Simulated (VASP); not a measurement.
A run of VASP 6.6.1 is set up as follows.

The input INCAR:

```
SYSTEM = VSi11C12
PREC = Accurate ; ENCUT = 450
EDIFF = 1E-5 ; ISMEAR = 0
SIGMA = 0.03 ; LREAL = Auto
LASPH = .True. ; NELM = 120
ALGO = Normal ; ISIF = 2
LWAVE = .False. ; LCHARG = .False.
ISPIN = 2 ; MAGMOM = 1 0 0 0 0 0 0 0 0 0 0 0 0 0 0 0 0 0 0 0 0 0 0 0
LORBIT = 11 ; NUPDOWN = 1
LMAXMIX = 4 ; GGA = PS
ISYM = 0 ; KPAR = 4
```

Contents of KPOINTS:

```
Automatic mesh
0
Gamma
  2 3 3
  0 0 0
```

The input POSCAR:

```
VSi11C12                                
1.0
    0.0000000000      6.5370000000      6.5370000000
    4.3580000000      0.0000000000      4.3580000000
    4.3580000000      4.3580000000      0.0000000000
  V               Si              C             
     1    11    12
Direct
     0.9992199880949790    0.9976464997193684    0.0043702231354233
     0.0003697855007408    0.9962220882262899    0.5042037139896762
     0.0011282730415207    0.4978815969720490    0.0023871905558067
     0.0004214609689641    0.4983752119324383    0.5043853316353956
     0.3346387287217111    0.9983507435683568    0.0025126452167637
     0.3354841988353815    0.9966567734731939    0.5020410622819893
     0.3372060638477331    0.4945417344021206    0.0021368124298839
     0.3341400460444560    0.4980800258466657    0.5025028456051366
     0.6673284137881804    0.9968444352159043    0.0018026101027452
     0.6664111038381672    0.9989727540919056    0.5025463127631373
     0.6655566278492933    0.5019825037696705    0.0021974817612113
     0.6684705240379094    0.4972099670520371    0.5018101584188696
     0.0876239500429890    0.1251698694087785    0.1335000132234737
     0.0868277164050055    0.1263941262212645    0.6157757997346772
     0.0897643187410119    0.6078030165026789    0.1327833128935858
     0.0845272229656877    0.6220608385552975    0.6286859890413822
     0.4198780667032888    0.1197581141960394    0.1265618109859690
     0.4164881422156448    0.1234215068850365    0.6284396555202638
     0.4163370976614049    0.6253459892418078    0.1275317243588210
     0.4185731450935120    0.6217640662110554    0.6269925294330865
     0.7381807068356551    0.1318962076662666    0.1307298688900531
     0.7509146164072196    0.1222796154536706    0.6270655668482831
     0.7519625141293503    0.6225527689654700    0.1270448922581049
     0.7504572882301929    0.6242775464226243    0.6268734489162603
```

Potentials or basis: VASP PAW PBE potentials, release 64 (V_sv, Si, C).

Command:

```console
$ cat potpaw_PBE.64/V_sv/POTCAR potpaw_PBE.64/Si/POTCAR potpaw_PBE.64/C/POTCAR > POTCAR
$ mpirun -np 4 vasp_std > vasp.out
```

Task: Estimate the largest force.

Result: 0.562 eV/Å.

Forces on the atoms (eV/Å):
```
V    0.067 -0.052 -0.055
Si   0.043 -0.006 -0.255
Si   0.036 -0.124 -0.012
Si   0.192 -0.009 -0.006
Si  -0.153  0.003 -0.004
Si  -0.021  0.073  0.035
Si   0.036 -0.010  0.132
Si  -0.049  0.033  0.037
Si  -0.187 -0.011  0.053
Si   0.117  0.037 -0.068
Si   0.029 -0.035  0.120
Si  -0.008 -0.019 -0.019
C   -0.330 -0.396 -0.178
C    0.150  0.457 -0.146
C    0.190 -0.406  0.281
C    0.006 -0.015  0.004
C    0.096 -0.017  0.006
C    0.032 -0.004 -0.030
C   -0.024  0.031 -0.054
C    0.037 -0.004 -0.033
C   -0.253  0.466  0.187
C    0.001  0.000  0.034
C    0.017 -0.020 -0.037
C   -0.023  0.029  0.010
```

Caveat: the k mesh is coarse (spacing up to 0.42 Å⁻¹), so the values aren't converged; the PAW data sets were made with another functional, which shifts forces and pressure a little; the total moment is fixed, so each spin has its own Fermi level.

Run time: the PBEsol single point behind this (24 atoms in its input) needed 2.5 min of wall time on 4 MPI ranks of Intel Xeon Platinum 8559C (Emerald Rapids). The host was shared, so the time is rough.
